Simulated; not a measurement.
A plane-wave DFT run (scalar-relativistic PAW potentials unless the input names others): input and command.

```yaml
crystal:
  lattice:
    - [7.1324065207, 0.0, 0.0]
    - [0.0, 7.1324065207, 0.0]
    - [0.0, 0.0, 4.2580121997]
  atoms:
    - { symbol: K, position: [0.0, 0.5, 0.5] }
    - { symbol: K, position: [0.5, 0.0, 0.5] }
    - { symbol: Pt, position: [0.0, 0.0, 0.0] }
    - { symbol: Cl, position: [0.2305637512, 0.2305637512, 0.0704554111] }
    - { symbol: Cl, position: [0.7694362488, 0.2305637512, -0.0704554111] }
    - { symbol: Cl, position: [0.7694362488, 0.7694362488, 0.0704554111] }
    - { symbol: Cl, position: [0.2305637512, 0.7694362488, -0.0704554111] }
basis:
  ecutwfc: 420
kpoints:
  mp_grid: { grid: [4, 4, 6] }
hamiltonian:
  xc: pbe
  pseudopotentials: { kind: nc }
scf:
  occupations: { method: gaussian, width: 0.05 }
  max_iter: 60
output:
  forces: true
  eigenvalues: true
  stress: true
magnetization:
  spin_polarized: true
  spin_orbit: true
```

```bash
dft run input.yaml --threads 2 --pin off --max-ram 5120MiB --backend cpu --events-out ev --progress --plain --runs-dir out
```

Problem. Will this input run?

Solution. The program refuses it, because of spin-orbit coupling on scalar files and without noncollinear: true (magnetization: not typed → {"spin_polarized": true, "spin_orbit": true}; hamiltonian.pseudopotentials: not typed → {"kind": "nc"}). Without those keys it is accepted.

Abridged log:
```
Error: 2 input errors — fix all and re-run
  1. inconsistent input (magnetization.spin_orbit, magnetization.noncollinear): true requires noncollinear: true — spin–orbit coupling acts on 2-spinor wavefunctions; set both flags
  2. inconsistent input (magnetization.spin_orbit, hamiltonian.pseudopotentials.kind): true requires a fully-relativistic hamiltonian.pseudopotentials.kind (nc_fr or paw_fr), or kind: all_electron without datasets and paw, which then solves Dirac's equation on LAPW. paw_fr resolves this project's PAW files (source: dft) by j as it reads them
```